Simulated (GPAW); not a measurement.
# TmSb (Fm-3m) in GPAW: single point with PBE

Aim: the single point of TmSb with PBE.

Program: GPAW 26.7.0. These are calculated values, not measurements. Logs are shortened: lines on timing, memory, paths and dates and some standing lists are left out, and cuts for length are marked. The log counts tension as positive stress, the text compression.

## 1. The structure

The structure is cubic, space group Fm-3m (No. 225). Conventional cell: a = 6.105 Å, b = 6.105 Å, c = 6.105 Å, α = 90.00°, β = 90.00°, γ = 90.00°. Around Tm (site symmetry m-3m) lie 6 Sb at 3.05 Å. Sb (site symmetry m-3m) is surrounded by 6 Tm at 3.05 Å.

## 2. Single point, PBE, collinear spin, ferromagnetic start

Input file run.py:

```python
from ase import Atoms
from ase.dft.bandgap import bandgap
from ase.io import write
from ase.units import GPa
from gpaw import GPAW, PW

atoms = Atoms(['Tm', 'Sb'],
              cell=[[0.0, 3.0527, 3.0527],
                    [3.0527, 0.0, 3.0527],
                    [3.0527, 3.0527, 0.0]],
              scaled_positions=[[0.5, 0.5, 0.5],
                                [0.0, 0.0, 0.0]],
              pbc=True)
atoms.set_initial_magnetic_moments([3.5, 0.0])

calc = GPAW(mode=PW(800),
            xc='PBE',
            kpts={'size': (8, 8, 8), 'gamma': True},
            occupations={'name': 'fermi-dirac', 'width': 0.05},
            nbands=34,
            convergence={'density': 1e-05, 'energy': 1e-05},
            maxiter=150,
            txt='gpaw.txt')
atoms.calc = calc
energy = atoms.get_potential_energy()
forces = atoms.get_forces()
stress = atoms.get_stress()
calc.write('gs.gpw')
write('result.traj', atoms)
print(f'Energy: {energy:.6f} eV')
print('Forces (eV/A):')
print(forces.round(4))
print('Stress (GPa):', (stress / GPa).round(3))
print('Moments:', calc.get_magnetic_moments().round(3))
print('Fermi level:', round(calc.get_fermi_level(), 4), 'eV')
print(f'Gap: {bandgap(calc)[0]:.4f} eV, direct: {bandgap(calc, direct=True)[0]:.4f} eV')
```

Potentials or basis: GPAW PAW data sets (gpaw-data 1.2.1), pw.

Command:

```
$ OMP_NUM_THREADS=1 python run.py
```

gpaw.txt:

```text
__  _  _
 | _ |_)|_||  |
 |__||  | ||/\| - 26.7.0

Input parameters:
  mode=PW(ecut=800.0),
  convergence={'density': 1e-05, 'energy': 1e-05},
  kpts=MonkhorstPack(size=(8, 8, 8), gamma=True),
  maxiter=150,
  nbands=34,
  occupations=Occupations(name='fermi-dirac', width=0.05),
  xc=XC(name='PBE')

Diagonalizing LCAO Hamiltonian
Converting LCAO to pw mode

                Tm

       Sb

Atoms  # Å, Bohr magnetons
|   | symbol |        x |        y |        z |    initial magnetic moments |
|---|--------|----------|----------|----------|-----------------------------|
| 0 |     Tm | 3.052700 | 3.052700 | 3.052700 | ( 0.0000,  0.0000,  3.5000) |
| 1 |     Sb | 0.000000 | 0.000000 | 0.000000 | ( 0.0000,  0.0000,  0.0000) |

Unit cell  # Å
| periodic |        x |        y |        z |  lengths |    angles |
|----------|----------|----------|----------|----------|-----------|
|      yes | 0.000000 | 3.052700 | 3.052700 | 4.317170 | 60.000000 |
|      yes | 3.052700 | 0.000000 | 3.052700 | 4.317170 | 60.000000 |
|      yes | 3.052700 | 3.052700 | 0.000000 | 4.317170 | 60.000000 |

Number of symmetries: 48
Symmetry operations  # r_c * U_cc + t_c -> r_c
|    | kind |            matrix            |
|----|------|------------------------------|
|  0 |  σ   |  1, 0, 0,  1, 0,-1,  1,-1, 0 |
|  1 |  C2  |  1, 0, 0,  1,-1, 0,  1, 0,-1 |
|  2 |  E   |  1, 0, 0,  0, 1, 0,  0, 0, 1 |
|  3 |  σ   |  1, 0, 0,  0, 0, 1,  0, 1, 0 |
|  4 |  C4  |  1, 0,-1,  1, 0, 0,  1,-1, 0 |
|  5 |  S6  |  1, 0,-1,  1,-1, 0,  1, 0, 0 |
|  6 |  σ   |  1, 0,-1,  0, 1,-1,  0, 0,-1 |
|  7 |  C3  |  1, 0,-1,  0, 0,-1,  0, 1,-1 |
|  8 |  S6  |  1,-1, 0,  1, 0, 0,  1, 0,-1 |
|  9 |  C4  |  1,-1, 0,  1, 0,-1,  1, 0, 0 |
| 10 |  C3  |  1,-1, 0,  0,-1, 1,  0,-1, 0 |
| 11 |  σ   |  1,-1, 0,  0,-1, 0,  0,-1, 1 |
| 12 |  σ   |  0, 1, 0,  1, 0, 0,  0, 0, 1 |
| 13 |  C4  |  0, 1, 0,  0, 1,-1, -1, 1, 0 |
| 14 |  C3  |  0, 1, 0,  0, 0, 1,  1, 0, 0 |
| 15 |  S6  |  0, 1, 0, -1, 1, 0,  0, 1,-1 |
| 16 |  C2  |  0, 1,-1,  1, 0,-1,  0, 0,-1 |
| 17 |  σ   |  0, 1,-1,  0, 1, 0, -1, 1, 0 |
| 18 |  S4  |  0, 1,-1,  0, 0,-1,  1, 0,-1 |
| 19 |  C4  |  0, 1,-1, -1, 1, 0,  0, 1, 0 |
| 20 |  C3  |  0, 0, 1,  1, 0, 0,  0, 1, 0 |
| 21 |  σ   |  0, 0, 1,  0, 1, 0,  1, 0, 0 |
| 22 |  S6  |  0, 0, 1,  0,-1, 1, -1, 0, 1 |
| 23 |  C4  |  0, 0, 1, -1, 0, 1,  0,-1, 1 |
| 24 |  S4  |  0, 0,-1,  1, 0,-1,  0, 1,-1 |
| 25 |  C3  |  0, 0,-1,  0, 1,-1,  1, 0,-1 |
| 26 |  C2  |  0, 0,-1,  0,-1, 0, -1, 0, 0 |
| 27 |  S6  |  0, 0,-1, -1, 0, 0,  0,-1, 0 |
| 28 |  S4  |  0,-1, 1,  1,-1, 0,  0,-1, 0 |
| 29 |  C4  |  0,-1, 1,  0, 0, 1, -1, 0, 1 |
| 30 |  C2  |  0,-1, 1,  0,-1, 0,  1,-1, 0 |
| 31 |  σ   |  0,-1, 1, -1, 0, 1,  0, 0, 1 |
| 32 |  C3  |  0,-1, 0,  1,-1, 0,  0,-1, 1 |
| 33 |  S6  |  0,-1, 0,  0, 0,-1, -1, 0, 0 |
| 34 |  S4  |  0,-1, 0,  0,-1, 1,  1,-1, 0 |
| 35 |  C2  |  0,-1, 0, -1, 0, 0,  0, 0,-1 |
| 36 |  C2  | -1, 1, 0,  0, 1, 0,  0, 1,-1 |
| 37 |  S6  | -1, 1, 0,  0, 1,-1,  0, 1, 0 |
[... 124 lines left out ...]
  Trust region scale: 1.0
  Backstep threshold: 4.0
  History deletion threshold: 6.0
  Fourier metric: weight=20.0, sigma=0.015

occupation numbers:
  Fermi-Dirac:
    width: 0.0500  # eV

poisson solver:
  ecut: 6400.0  # eV

xc functional:
  name: PBE with 2 nearest neighbor stencil

convergence criteria:
- Maximum integral of absolute [dens]ity change: 1e-05 electrons / valence electron
- Maximum [total energy] change in last 3 cyles: 1e-05 eV / valence electron
- Maximum integral of absolute [eigenst]ate change: 4e-08 eV^2 / valence electron
maximum number of iterations: 150

SCF iterations
|iter     | |      energy | eigst |  dens |  magmom |
|---------|-|-------------|-------|-------|---------|
|iter:   1| |  -67.259646 | +0.95 |       |  +3.0839|
|iter:   2| |  -50.721012 | -1.08 | -0.60 |  +2.9728|
|iter:   3| | -145.965724 | +0.66 | -0.65 |  +1.3117|
|iter:   4| |  -14.500965 | +1.09 | -0.18 |  +1.5147|
|iter:   5| |  -12.434572 | -0.42 | -0.90 |  +0.5641|
|iter:   6| |  -11.853465 | -0.52 | -0.76 |  +1.1349|
|iter:   7| |   -9.438051 | -0.78 | -0.96 |  +0.4207|
|iter:   8| |  -11.815012 | -0.75 | -0.95 |  +1.1759|
|iter:   9| |   -8.084503 | -1.10 | -0.95 |  +0.6659|
|iter:  10| |  -10.462062 | -1.21 | -1.12 |  +1.1067|
|iter:  11| |   -8.363701 | -1.19 | -0.99 |  +0.7684|
|iter:  12| |   -7.930782 | -1.62 | -1.10 |  +1.2888|
|iter:  13| |   -7.819798 | -2.41 | -1.40 |  +1.2069|
|iter:  14| |   -7.959682 | -2.28 | -1.47 |  +1.4354|
|iter:  15| |   -7.778030 | -2.52 | -1.34 |  +1.2887|
|iter:  16| |   -7.778531 | -3.13 | -1.69 |  +1.4631|
|iter:  17| |   -7.768249 | -3.97 | -2.07 |  +1.4411|
|iter:  18| |   -7.770126 | -4.42 | -2.34 |  +1.4816|
|iter:  19| |   -7.768761 | -5.32 | -2.62 |  +1.4713|
|iter:  20| |   -7.768827 | -7.24 | -3.70 |  +1.4731|
|iter:  21| |   -7.768820c| -8.04c| -4.35 |  +1.4736|
|iter:  22| |   -7.768828c| -8.87c| -4.71 |  +1.4739|
|iter:  23| |   -7.768826c| -8.61c| -5.21c|  +1.4739|

Converged in 23 steps
Energy contributions relative to reference atoms: (reference = -545469.752895)

Energy contributions:
  Kinetic:         -49.521108
  Coulomb:          45.465462
  Zero:              0.884155
  External:          0.000000
  Xc:               -4.530272
  Entropy:          -0.134128
  Spinorbit:         0.000000
  ----------------------------
  Free energy:      -7.835890
  Extrapolated:     -7.768826

dipole moment: (-22.085887, -22.085887, -22.085887)  # |e|*Ang

Total magnetic moment: (0.000000, 0.000000, 1.473902)

Local magnetic moments
|        x |        y |        z |
|----------|----------|----------|
| 0.000000 | 0.000000 | 1.397091 |  # Tm   0
| 0.000000 | 0.000000 | 0.019512 |  # Sb   1

Fermi level: 7.056
Eigenvalues  # (at kpt = [0.000, 0.000, 0.000])
| band index |      eig [eV] | occ [0-1] |      eig [eV] | occ [0-1] |
|------------|---------------|-----------|---------------|-----------|
|          0 |       -42.906 |     1.000 |       -42.304 |     1.000 |
|        ... |               |           |               |           |
|          9 |        -2.561 |     1.000 |        -2.518 |     1.000 |
|         10 |         5.692 |     1.000 |         6.690 |     0.999 |
|         11 |         5.692 |     1.000 |         6.690 |     0.999 |
|         12 |         5.692 |     1.000 |         6.690 |     0.999 |
|         13 |         5.897 |     1.000 |         6.919 |     0.940 |
|         14 |         5.897 |     1.000 |         6.981 |     0.819 |
[... 8 lines left out ...]
|         23 |        10.387 |     0.000 |        10.513 |     0.000 |
|         24 |        10.387 |     0.000 |        10.513 |     0.000 |
|        ... |               |           |               |           |
|         33 |        24.763 |     0.000 |        24.878 |     0.000 |

No gap
No difference between direct/indirect transitions

Forces  # eV/Ang
|        x |        y |        z |
|----------|----------|----------|
|  0.00000 | -0.00000 | -0.00000 |  # Tm   0
| -0.00000 | -0.00000 |  0.00000 |  # Sb   1

Stress tensor  # eV/Ang^3
|         x |         y |         z |
|-----------|-----------|-----------|
| -0.023228 |  0.000000 |  0.000000 |
|  0.000000 | -0.023228 | -0.000000 |
|  0.000000 | -0.000000 | -0.023228 |

# Writing to gs.gpw (mode='')
```

Run time: 5.4 min. Hardware: 1 thread of Arm Neoverse V1, shared host; peak memory 0.33 GiB.

Results:

```
Free energy            : -7.8359 eV
Pressure               : 3.7 GPa
Band gap on the k mesh : none (metal or under the smearing width)
Net moment             : 1.47 μB per cell
Site moments           : Tm +1.40; Sb +0.02 μB
```

Caveat: one-centre terms of the f shell are cut off; the magnetic or orbital state may not be the lowest; spin-orbit coupling is left out, which moves the levels of the heavy elements; without U or exact exchange the f levels are misplaced, which can close gaps and shift moments and volumes. The state reached can hang on the start; a lower one may exist.
